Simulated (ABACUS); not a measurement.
Crystal: AlGaP2.

```xyz
4
Lattice="3.8655 0.0000 0.0000 0.0000 3.8655 0.0000 0.0000 0.0000 5.4556" Properties=species:S:1:pos:R:3 pbc="T T T"
Ga    0.0000    0.0000    0.0000
P     1.9327    0.0000    4.0896
P     0.0000    1.9327    1.3660
Al    1.9327    1.9327    2.7278
```

The cell comes from a database or a generator and needn't be the stable form of this composition.

* Program: ABACUS 3.10.1
* Task: single point
* Functional: PBE
* Potentials or basis: PseudoDojo NC SR 0.4.1 PBE standard
* Cutoff: 1102 eV
* Density cutoff: 4408 eV
* Basis: plane waves
* k mesh: 7 × 7 × 5
* Occupations: fermi-dirac, width 0.05 eV
* Spin: no spin polarisation

On this cell: pressure 2.1 GPa; largest force 0.066 eV/Å; band gap on the k mesh 1.63 eV, indirect (least direct gap 1.68 eV).

The same run follows on a disturbed copy (atoms moved at random, drawn with an rms of 0.05 Å):

```xyz
4
Lattice="3.8655 0.0000 0.0000 0.0000 3.8655 0.0000 0.0000 0.0000 5.4556" Properties=species:S:1:pos:R:3 pbc="T T T"
Ga    0.0275    0.0308    0.0386
P     1.9276   -0.0477    4.0903
P    -0.0172    1.9631    1.3761
Al    1.9521    1.9573    2.7215
```

**Question.** What changes?

**Answer.** The energy moves by +12.7 meV/atom; pressure 2.2 GPa; largest force 0.877 eV/Å; band gap on the k mesh 1.46 eV, indirect (least direct gap 1.57 eV).

Forces in eV/Å, atoms in the order of the input:
```
Ga  -0.282 -0.086 -0.449
P    0.270  0.819  0.160
P    0.410 -0.054  0.078
Al  -0.399 -0.679  0.211
```

Stress tensor (GPa, compression positive):
```
 1.87 -0.04 -1.10
-0.04  2.55  1.16
-1.10  1.16  2.29
```

Caveats: there are fewer bands than atomic start orbitals, so a level may be missed at k points of high symmetry; an odd mesh through Γ misses points on the zone boundary, where band edges often lie.

Cost: of two timed runs behind this (PBE single point; inputs of 4 atoms), the shorter needed 8.6 s of wall time and the longer 29 s, on 4 MPI ranks of AMD EPYC 9R45 (Zen 5). Launch command: `OMP_NUM_THREADS=1 mpirun -np 4 abacus > log`. The hosts were shared with other jobs.
